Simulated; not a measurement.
CaSi₂: stiffness from a series of strains

```
CELL_PARAMETERS angstrom
3.85000 0.00000 0.00000
-1.92500 3.33420 0.00000
0.00000 0.00000 5.20000
ATOMIC_POSITIONS crystal
Ca 0.00000 0.00000 0.00000
Si 0.33333 0.66667 0.40000
Si 0.66667 0.33333 0.60000
```

Atoms are numbered in the order listed.

The geometry is COD entry 1536814, unchecked; take it as a test cell.

Theory: DFT, LDA, all-electron LAPW, scalar-relativistic.

Numerical set-up: a Γ-centred 11×11×7 k mesh, Fermi–Dirac smearing of 0.08 eV, basis error target 0.5 meV/atom, no spin polarisation.

The strain is applied along the Cartesian axes of the cell as listed (the other components stay zero). Fractional coordinates are held (clamped ions).

σ is the change of stress from the unstrained cell, whose pressure is -4.75 GPa (positive in compression); in σ tension is positive, so slopes are stress–strain coefficients at that pressure. In a metal the k mesh adds noise.

Only quantities that a quadratic follows smoothly over the whole series are listed; rougher ones are left out.

| εzz | σzz (GPa) | σxx (GPa) |
| --- | --- | --- |
| -0.0200 | -1.40 | -0.47 |
| 0.0000 | 0.00 | 0.00 |
| 0.0100 | 0.64 | 0.22 |
| 0.0200 | 1.24 | 0.42 |

Fit the series and read off the stiffness at zero strain.

Least-squares fits y = p0 + p1 x + p2 x² to the rows give σzz (GPa): p1 = 66, p2 = -200; σxx (GPa): p1 = 22.3, p2 = -66. So C33 = 66 GPa and C13 = 22 GPa, for these axes.

One run, at εzz = -0.0100, is withheld. Predict its row.

The fits give -0.68, -0.23; the run gave -0.68, -0.23.

Run times: 5 timed runs behind this (inputs of 3 atoms) took 28 to 45 s of wall time each (median 29 s), on one thread of Arm Neoverse V1. Launch command: `dft run input.yaml --threads 1 --pin off --max-ram 4096MiB --backend cpu --events-out ev --progress --plain --runs-dir out`. The hosts were shared, and the program was a development build.
